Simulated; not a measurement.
Write the native input for the program that does the following.

```
Task                : phonons
Functional          : PBE
Potentials or basis : built-in PAW
Cutoff              : 420 eV (not typed: the program's choice for these potentials)
k mesh              : 6 × 6 × 6
Occupations         : fermi-dirac, width 0.05 eV
Spin                : no spin polarisation
```

Crystal: CuAu3.

```
Au Cu
1.0
     3.98000    0.00000    0.00000
     0.00000    3.98000    0.00000
     0.00000    0.00000    3.98000
Au Cu
3 1
Direct
  0.50000 0.50000 0.00000
  0.50000 0.00000 0.50000
  0.00000 0.50000 0.50000
  0.00000 0.00000 0.00000
```

The input as run:

input.yaml

```yaml
crystal:
  lattice:
    - [3.98, 0.0, 0.0]
    - [0.0, 3.98, 0.0]
    - [0.0, 0.0, 3.98]
  atoms:
    - { symbol: Au, position: [0.5, 0.5, 0.0] }
    - { symbol: Au, position: [0.5, 0.0, 0.5] }
    - { symbol: Au, position: [0.0, 0.5, 0.5] }
    - { symbol: Cu, position: [0.0, 0.0, 0.0] }
hamiltonian:
  xc: pbe
  pseudopotentials: { kind: paw }
kpoints:
  mp_grid: { grid: [6, 6, 6] }
scf:
  occupations: { method: fermi_dirac, width: 0.05 }
phonons:
  method: dfpt
```

Potentials or basis: built-in PAW.

Launch:

```sh
$ dft run input.yaml --threads 2 --pin off --max-ram 5632MiB --backend cpu --events-out ev --progress --plain --runs-dir out
```

Results of the run:

```json
{
 "Band gap on the k mesh": "none (metal or under the smearing width)",
 "Highest phonon frequency at Γ": "174 cm⁻¹"
}
```

Run time: 52 s on 2 threads of Intel(R) Xeon(R) Processor @ 2.70GHz (shared host), peak memory 0.84 GiB.
